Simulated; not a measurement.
## AlPt: the effect of functional

AlPt:

```
Pt Al
1.0
     3.09155    0.00000    0.00000
     0.00000    3.09155    0.00000
     0.00000    0.00000    3.09155
Pt Al
1 1
Direct
  0.50000 0.50000 0.50000
  0.00000 0.00000 0.00000
```

Measurements of this composition are mostly on another form, of space group No. 198.

Alike in all runs:

```yaml
Program: an electronic-structure code
Task: band structure
Potentials_or_basis: all-electron LAPW, scalar-relativistic
Basis_error_allowed: 0.001 eV/atom
k_mesh: 9 × 9 × 9
Occupations: fermi-dirac, width 0.05 eV
Spin: no spin polarisation
```

```csv
functional,cutoff,pressure (GPa)
LDA,230 eV (chosen from the basis error),-9.8
PBE,229 eV (chosen from the basis error),-0.2
PBEsol,229 eV (chosen from the basis error),-5.7
RPBE,229 eV (chosen from the basis error),2.9
revPBE,229 eV (chosen from the basis error),2.1
BLYP,229 eV (chosen from the basis error),?
r2SCAN,229 eV (chosen from the basis error),-4.6
```

Question: What does the run with functional BLYP give?

Answer: Pressure 6.9 GPa.

Time and hardware: 7 timed runs behind this (inputs of 2 atoms) took 13 to 16 s of wall time each (median 13 s), on one thread of Arm Neoverse V1. Among them: LDA band structure, 13 s; r2SCAN band structure, 16 s. This isn't a like-for-like benchmark. The hosts were shared, so the times are rough. The program was a development build.
